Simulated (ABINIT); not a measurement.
Wanted: the native input for an ABINIT 10.8.3 (patched build) run.

```
Task                : single point
Functional          : PBE
Potentials or basis : unnamed-code PAW PBE default generated set, frozen core
Cutoff              : 435 eV
k mesh              : 9 × 9 × 9
Occupations         : fermi-dirac, width 0.05 eV
Spin                : no spin polarisation
Fine-grid cutoff    : 870.764 eV
```

ZrO2:

```
Zr O
1.0
     0.00000    2.54507    2.54507
     2.54507    0.00000    2.54507
     2.54507    2.54507    0.00000
Zr O
1 2
Direct
  0.00000 0.00000 0.00000
  0.75000 0.75000 0.75000
  0.25000 0.25000 0.25000
```

Measurements of this composition are mostly on another form, of space group No. 14.

One way to write it, as run:

run.abi

```
# Pseudopotentials
pp_dirpath "./"
pseudos "Zr.GGA_PBE-dft.xml, O.GGA_PBE-dft.xml"

# Structure
acell 3.5992763378 3.5992763378 3.5992763378 Angstrom
rprim
     0.0000000000     0.7071067812     0.7071067812
     0.7071067812     0.0000000000     0.7071067812
     0.7071067812     0.7071067812     0.0000000000
ntypat 2
znucl 40 8
natom 3
typat 1 2 2
xred
     0.0000000000     0.0000000000     0.0000000000
     0.7500000000     0.7500000000     0.7500000000
     0.2500000000     0.2500000000     0.2500000000

# Plane-wave basis
ecut 16.0
pawecutdg 32.0
pawxcdev 0
pawovlp 30

# k points
kptopt 1
ngkpt 9 9 9
nshiftk 1
shiftk 0.0 0.0 0.0

# Exchange and correlation
ixc 11

# Bands and occupations
nband 16
occopt 3
tsmear 0.05 eV

# SCF cycle
nstep 100
tolvrs 1.0e-9

# Output
iomode 3
prtwf 0
prteig 0
prtebands 0
enunit 2
prtden 1
prtvha 1
prtvclmb 1
prtpot 1
```

Potentials or basis: unnamed-code PAW PBE default generated set, frozen core.

The run is started by

```sh
$ abinit run.abi > log 2>&1
```

Results of the run:

The pressure is 3.3 GPa. The band gap on the k mesh is 3.41 eV, indirect (least direct gap 3.89 eV).

Caveat: an odd mesh through Γ misses points on the zone boundary, where band edges often lie; the atomic spheres overlap.

It took 40 s on 1 thread of Arm Neoverse V2, with other jobs on the host, peak memory 0.28 GiB.
